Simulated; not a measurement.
Runs of the program on TiSi. The structure is orthorhombic, space group Amm2 (No. 38). The conventional cell has a = 3.799 Å, b = 3.613 Å, c = 4.279 Å, α = 90.00°, β = 90.00°, γ = 90.00°. Around Ti (site symmetry mm2) lie 8 Si at 2.62 to 2.90 Å and 4 Ti at 2.80 Å. Around Si (site symmetry mm2) lie 8 Ti at 2.62 to 2.90 Å and 4 Si at 2.80 Å. The cell comes from a database or a generator and needn't be the stable form of this composition.

```csv
task,level,cell,cutoff (eV),screening (1/Å),share of exact exchange,gap on the mesh (eV),pressure (GPa),relaxed volume (Å³/atom),largest force (eV/Å)
relaxation of cell and atoms,HSE06,relaxed,420,-,-,none,0.0,14.59,-
single point,r2SCAN50,as given,500,-,-,none,-4.0,-,0.03
single point,HSE06 form with a typed share of exact exchange,as given,420,0.4,0.25,none,(b),-,0.03
single point,HSE06 form with a typed share of exact exchange,as given,420,0.6,0.25,none,-0.6,-,(a)
relaxation of cell and atoms,PBEsol0,relaxed,420,-,-,none,0.0,14.25,-
```

Alike in all rows: potentials or basis built-in PAW; no spin polarisation; k mesh 4 × 5 × 5; smearing fermi-dirac 0.05 eV; the mesh is coarse, so values aren't converged.

Fill in the values left out.

(a) 0.04; (b) -1.2.

Caveats: all runs use coarse meshes; the PAW data sets come from PBE, with cores solved anew for the run's functional, which leaves a small shift of forces and pressure; the thresholds are loose for stress (some runs); the plane-wave basis is chosen anew once the cell has moved, so the energies of steps on either side of that aren't comparable (some runs).

A gap of «none» marks a metal or a gap under the smearing width.

Time and hardware: 5 timed runs behind this (inputs of 2 atoms) needed 20 to 83 s of wall time each (median 31 s), on 2 threads of various AMD EPYC, Arm Neoverse and Intel Xeon processors, plus one NVIDIA H100 GPU for 2 of the runs. Of these: r2SCAN50 single point, 31 s on one NVIDIA H100 GPU, with 2 threads; HSE06 cell relaxation, 37 s on one NVIDIA H100 GPU, with 2 threads; PBEsol0 cell relaxation, 83 s on 2 threads. This isn't a like-for-like benchmark. The hosts were shared with other jobs. The program was a development build.
